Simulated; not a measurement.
Single sheet of PtSe₂:

```
CELL_PARAMETERS angstrom
3.70687 0.00000 0.00000
-1.85343 3.21024 0.00000
0.00000 0.00000 31.12162
ATOMIC_POSITIONS crystal
Se 0.66667 0.33333 0.45743
Pt 0.00000 0.00000 0.50000
Se 0.33333 0.66667 0.54257
```

These are results of DFT PBE+D3(BJ), scalar-relativistic, plane waves, PAW, not measurements. Cutoff 420 eV; k points 12×12×1 on the computed 6-atom cell (Γ-centred); Gaussian smearing, width 0.02 eV; no spin polarisation. The sheet is isolated along c (Coulomb cut-off).

Two copies are stacked at this cell; shifts count in fractions of a and b, turns are about the origin, and heights relax. Binding counts from two free sheets, negative where bound; one atom of each layer keeps its place in the plane.

Q: What binding, spacing and gap does each stacking have?

A:
```
                                                       stacking binding (meV/Å²) centre to centre (Å) between outer atoms (Å) gap (mesh and path)
                                  Upper layer shifted by (0, 0)             -35.8                  5.03                     2.40              0.28 eV
                          Upper layer shifted by (0.333, 0.667)             -27.9                  5.57                     2.93              0.66 eV
                          Upper layer shifted by (0.667, 0.333)             -18.4                  6.18                     3.54              0.86 eV
                                Upper layer shifted by (0.5, 0)             -22.3                  5.87                     3.23              0.68 eV
        Upper layer turned by 180 degrees and shifted by (0, 0)             -17.6                  6.26                     3.61              0.91 eV
Upper layer turned by 180 degrees and shifted by (0.333, 0.667)             -32.5                  5.31                     2.67              0.50 eV
Upper layer turned by 180 degrees and shifted by (0.667, 0.333)             -32.5                  5.31                     2.67              0.50 eV
      Upper layer turned by 180 degrees and shifted by (0.5, 0)             -29.3                  5.44                     2.80              0.44 eV
```

Spin-orbit coupling is left out, which matters for the bands of heavy elements. Gaps are read on the k points sampled, so a band crossing between them can be missed.

Cost: 9 runs of about 2.4 core-hours in all, on Arm Neoverse N1 (shared hosts).